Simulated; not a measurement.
## Two runs on ZrH$_{2}$

The cell is the one relaxed in the Materials Project (mp-24286), not relaxed further here; entries there can be hypothetical.

First run: DFT, r2SCAN, PAW with the program's default frozen-core files, scalar-relativistic.

Command: `dft run input.yaml --threads 1 --pin off --max-ram 4096MiB --backend cpu --events-out ev --progress --plain --runs-dir out` The run took 33 s on 1 thread of Arm Neoverse V2, on a shared host, peak memory 0.49 GiB.

```yaml
crystal:
  lattice:
    - [-1.763679217, 1.763679217, 2.2073881577]
    - [1.763679217, -1.763679217, 2.2073881577]
    - [1.763679217, 1.763679217, -2.2073881577]
  atoms:
    - { symbol: Zr, position: [0.0, 0.0, 0.0] }
    - { symbol: H, position: [0.75, 0.25, 0.5] }
    - { symbol: H, position: [0.25, 0.75, 0.5] }
kpoints:
  mp_grid: { grid: [16, 16, 16] }
  band_path:
    path:
      - [0.0, 0.0, 0.0]
      - [0.0, 0.0, 0.5]
      - [0.25, 0.25, 0.25]
      - [0.0, 0.5, 0.0]
      - [0.0, 0.0, 0.0]
      - [0.5, 0.5, -0.5]
      - [0.4095959207, 0.5904040793, -0.4095959207]
      - [-0.4095959207, 0.4095959207, 0.4095959207]
      - [0.0, 0.0, 0.0]
    npoints: 14
scf:
  occupations: { method: fermi_dirac, width: 0.08 }
hamiltonian:
  xc: r2scan
  pseudopotentials: { kind: paw }
output:
  forces: true
  stress: true
  eigenvalues: true
  efg: { contact_densities: true }
  populations: true
  bader: true
  dos: { projected: true, de: 0.2, e_range: [-14, 8] }
  write_density: true
  write_potential: true
  elf: true
  volumetric_format: npy
```

Result: converged; pressure 0.00 GPa; no gap on the k mesh; 7 SCF iterations.

A second input differs as follows:

```diff
@@ -24,4 +24,5 @@
 scf:
   occupations: { method: fermi_dirac, width: 0.08 }
+  max_iter: 50
 hamiltonian:
   xc: r2scan
@@ -33,9 +34,4 @@
   efg: { contact_densities: true }
   populations: true
-  bader: true
-  dos: { projected: true, de: 0.2, e_range: [-14, 8] }
-  write_density: true
-  write_potential: true
-  elf: true
-  volumetric_format: npy
+total_charge: 6
```

**Question.** What is wrong with it, and what does the program do?

**Answer.** The fault is a charge that the system can't hold (a charged periodic cell is solved on a neutralising background, which makes energy and pressure unphysical). The run converged; pressure 279.0 GPa; gap on the k mesh 22.94 eV; 7 SCF iterations. Such numbers aren't properties of the crystal. The log ends:
```
--- Löwdin populations: 3 sites ---
  site symbol       q [e]
     0     Zr      7.8831
     1      H      0.0573
     2      H      0.0573
  spilling = 0.000291 (of n_electrons = 8.000000)
```
